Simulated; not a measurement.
# GaNi3: how the settings move a single-point run

Question: which choices in the input matter for GaNi3?

Method: reference: DFT, PBE, PAW with the program's default frozen-core files, scalar-relativistic.

### 1 The system as given

Symmetry: Pm-3m, No. 221, cubic system. Conventional cell: a = 3.079 Å, b = 3.079 Å, c = 3.079 Å, α = 90.00°, β = 90.00°, γ = 90.00°. Ga (site symmetry m-3m) is surrounded by 12 Ni at 2.18 Å. Around Ni (site symmetry 4/mmm) lie 4 Ga at 2.18 Å and 8 Ni at 2.18 Å.

As a file:

```
CELL_PARAMETERS angstrom
3.07912 0.00000 0.00000
0.00000 3.07912 0.00000
0.00000 0.00000 3.07912
ATOMIC_POSITIONS crystal
Ga 0.00000 0.00000 0.00000
Ni 0.50000 0.00000 0.50000
Ni 0.00000 0.50000 0.50000
Ni 0.50000 0.50000 0.00000
```

### 2 Reference

File input.yaml:

```yaml
crystal:
  lattice:
    - [3.0791181906, 0.0, 0.0]
    - [0.0, 3.0791181906, 0.0]
    - [0.0, 0.0, 3.0791181906]
  atoms:
    - { symbol: Ga, position: [0.0, 0.0, 0.0] }
    - { symbol: Ni, position: [0.5, 0.0, 0.5] }
    - { symbol: Ni, position: [0.0, 0.5, 0.5] }
    - { symbol: Ni, position: [0.5, 0.5, 0.0] }
kpoints:
  mp_grid: { grid: [8, 8, 8] }
scf:
  occupations: { method: fermi_dirac, width: 0.08 }
  lower_state_search: "off"
hamiltonian:
  xc: pbe
  pseudopotentials: { kind: paw }
output:
  forces: true
  stress: true
  eigenvalues: true
```

Run with:

```console
$ dft run input.yaml --threads 2 --pin off --max-ram 6144MiB --backend cpu --events-out ev --progress --plain --runs-dir out
```

### 3 Variant: symmetry.detect false, mp_grid.grid [3, 3, 3], dr2_threshold 1.0e-05

Edit input.yaml of step 2 so:

```diff
@@ -10,4 +10,5 @@
     - { symbol: Ni, position: [0.5, 0.5, 0.0] }
+  symmetry: { detect: false }
 kpoints:
-  mp_grid: { grid: [8, 8, 8] }
+  mp_grid: { grid: [3, 3, 3] }
 scf:
@@ -15,2 +16,3 @@
   lower_state_search: "off"
+  convergence: { dr2_threshold: 1.0e-05 }
 hamiltonian:
```

Q: Predict the outcome of this session. Wanted: for each run, ending; energy change; pressure; gap; force.

As calculated:

```tsv
run	ending	energy change	pressure (GPa)	gap (eV)	force (eV/Å)	cycles	time
reference	converged	0	242.5	0.00	0.00	8	1.7 s
1: symmetry.detect false, mp_grid.grid [3, 3, 3], dr2_threshold 1.0e-05	converged	+64.8 meV/atom	244.3	0.00	0.00	6	1.6 s
```

Residual by cycle in the longest SCF loop of each run; runs are numbered as in the table. The quantity is the density residual dr2, in eV.

```tsv
cycle	reference	run 1
1	0.0227	0.0806
2	0.00161	0.00741
3	4.9e-4	0.00103
4	5.3e-5	3.3e-5
5	2.1e-5	1.8e-5
6	1.6e-6	1.0e-6
7	2.9e-7	-
8	1.6e-9	-
```

Changing the use of symmetry, k-point mesh and convergence setting moves the energy by +64.8 meV/atom, and the pressure goes from 242.5 to 244.3 GPa. The energy is not variational in the mesh, so the sign tells nothing. Of the settings changed, the mesh is the one that moves energies this far. The structure is not at rest: the sound run finds 243 GPa, so these are no properties of the relaxed crystal. 

Of two timed runs behind this (inputs of 4 atoms), the shorter took 1.6 s of wall time and the longer 1.7 s, on 2 threads of Arm Neoverse V1. The hosts were shared, so the times are rough. The program was a development build.
